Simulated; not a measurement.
**GaAs with indium replacing Ga: Gradients around a point defect**

Defect: indium replacing Ga, neutral cell, 54 atoms; a supercell of GaAs (zinc blende type, F-43m) built from a structure deposited in the COD, with the ions relaxed around the defect (PBE).

Space group F-43m (No. 216); a = 16.9611 Å.

| site | Wyckoff | site symmetry | x | y | z |
| --- | --- | --- | --- | --- | --- |
| In | 4a | -43m | 0.0000 | 0.0000 | 0.0000 |
| Ga2 | 48h | ..m | 0.1677 | 0.0001 | 0.1677 |
| Ga5 | 16e | .3m | 0.3334 | 0.8334 | 0.1666 |
| Ga9 | 16e | .3m | 0.6666 | 0.6666 | 0.3334 |
| Ga15 | 24f | 2.mm | 0.5000 | 0.6667 | 0.5000 |
| As28 | 16e | .3m | 0.0876 | 0.9124 | 0.0876 |
| As29 | 24g | 2.mm | 0.2500 | 0.9165 | 0.2500 |
| As33 | 48h | ..m | 0.5833 | 0.7500 | 0.4167 |
| As41 | 16e | .3m | 0.4167 | 0.5833 | 0.4167 |
| As54 | 4c | -43m | 0.7500 | 0.2500 | 0.7500 |

One atom of each set is listed; the run and its k-mesh use a cell of 54 atoms with edges of 11.99, 11.99, 11.99 Å.

Level of theory: DFT, PBE, plane waves and PAW (field gradients read without the response of the frozen cores, which leaves them typically 4 to 6 % off), scalar-relativistic, 420 eV cutoff, Γ-centred 3×3×3 k-points, Fermi–Dirac smearing 0.01 eV.

Conventions: |V_zz| ≥ |V_yy| ≥ |V_xx|, η = (V_xx − V_yy)/V_zz, C_Q = eQV_zz/h.

Moments used: Q(115In) = 772.0 mb; Q(75As) = 311.0 mb; Q(69Ga) = 171.0 mb.

(1) What gradients do the nuclei at and around the defect feel?

Results:

(1) The run is not spin-polarised.

```csv
site,atoms alike,distance (Å),V_zz (10²¹ V/m²),η,C_Q (MHz)
In,1,0.00,0.00,–,0
As28,4,2.57,-1.84,0.00,-13.9
Ga2,12,4.02,0.50,0.78,2.05
As33,12,4.69,-0.076,0.02,-0.569
Ga15,6,5.65,-0.019,0.62,-0.080
As29,6,6.16,-1.43,0.15,-10.8
Ga9,4,6.92,0.043,0.00,0.176
Ga5,4,6.92,-0.048,0.00,-0.200
As54,1,7.34,0.00,–,0
As41,4,7.34,<0.005,–,≈0
```

In the pure host every site is cubic and has no gradient, so all of these come from the defect and its images; values under about 0.05 can also be noise of the relaxation.

The impurity has 4 As at 2.57 Å.

The defect repeats with the cell of 54 atoms, so it feels its images. As29, Ga9, Ga5, As54 and As41 lie about as near to a second image as to the first, so V_zz and η there (zeros too) aren't those beside a lone defect. The relaxation keeps the site symmetry -43m of the start, so the impurity can't leave its site; a start off the site could end lower. Without spin–orbit coupling (the program notes it for In) the gradients can shift by some per cent, and by up to a factor of two as the program warns. With a gap of 0.5 eV on this mesh, small gradients can still move by 0.1 × 10²¹ V/m² or more as the k-mesh gets denser.

Time and hardware: the run behind this (54 atoms in its input) needed 3.3 min on 4 threads of Intel Xeon 6975P-C (Granite Rapids), with a peak memory of 5.5 GiB. Command: `dft run input.yaml --threads 4 --pin off --max-ram 8192MiB --backend cpu --events-out ev --progress --plain --runs-dir out`. The machine was shared, so the time is rough. The program was a development build.
